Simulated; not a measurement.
Density of states of YHg (Pm-3m, a = 3.666 Å, b = 3.666 Å, c = 3.666 Å, α = 90.00°, β = 90.00°, γ = 90.00°), in states per eV and primitive cell, averaged over bins of 0.5 eV. Computed with DFT PBEsol, scalar-relativistic, plane waves, PAW.

Cutoff 420 eV; k points 12×12×12 on the computed 2-atom cell (Γ-centred); Gaussian smearing, width 0.10 eV; no spin polarisation.

The cell is relaxed at this level. The states (both spins) are summed by tetrahedra on a 18×18×18 mesh at the self-consistent density. Energies are bin centres; the table starts no lower than −8 eV and ends at 6 eV, or lower where the solved bands end.

It is a metal at this level.

| E − E_F (eV) | total | Y 4d | Hg 5d | Hg 6s | Y 5s |
| --- | --- | --- | --- | --- | --- |
| -7.80 | 4.74 | 0.16 | 4.30 | 0.12 | 0.14 |
| -7.30 | 13.88 | 0.30 | 13.20 | 0.20 | 0.13 |
| -6.80 | 1.93 | 0.02 | 1.67 | 0.13 | 0.09 |
| -6.30 | 0.39 | 0.02 | 0.05 | 0.19 | 0.11 |
| -5.80 | 0.53 | 0.06 | 0.05 | 0.28 | 0.12 |
| -5.30 | 0.87 | 0.15 | 0.09 | 0.51 | 0.10 |
| -4.80 | 1.13 | 0.34 | 0.11 | 0.61 | 0.04 |
| -4.30 | 0.37 | 0.16 | 0.02 | 0.18 | 0.00 |
| -3.80 | 0.12 | 0.06 | 0.00 | 0.06 | 0.00 |
| -3.30 | 0.15 | 0.06 | 0.00 | 0.03 | 0.06 |
| -2.80 | 0.25 | 0.10 | 0.01 | 0.02 | 0.11 |
| -2.30 | 0.41 | 0.16 | 0.01 | 0.03 | 0.17 |
| -1.80 | 1.09 | 0.64 | 0.02 | 0.03 | 0.26 |
| -1.30 | 1.56 | 0.91 | 0.04 | 0.04 | 0.32 |
| -0.80 | 1.08 | 0.67 | 0.03 | 0.04 | 0.10 |
| -0.30 | 1.32 | 0.85 | 0.03 | 0.04 | 0.03 |
| 0.20 | 2.25 | 1.94 | 0.06 | 0.04 | 0.01 |
| 0.70 | 1.13 | 0.93 | 0.02 | 0.04 | 0.04 |
| 1.20 | 2.38 | 1.92 | 0.04 | 0.06 | 0.18 |
| 1.70 | 2.20 | 1.66 | 0.03 | 0.07 | 0.16 |
| 2.20 | 1.40 | 0.99 | 0.03 | 0.03 | 0.10 |
| 2.70 | 1.82 | 1.41 | 0.04 | 0.03 | 0.06 |
| 3.20 | 2.30 | 1.98 | 0.05 | 0.02 | 0.05 |
| 3.70 | 1.14 | 0.75 | 0.01 | 0.11 | 0.08 |

The columns after the total are the main Löwdin projections on the occupied valence shells of the potentials; 1 other is left out. The rest of the total lies in those, in shells that are empty in the free atom, which aren't projected, and between the atoms.

Spin-orbit coupling is left out, which matters for the bands of heavy elements.

Cost: 1 run of about 0.31 core-minutes, on Arm Neoverse V2 (shared hosts).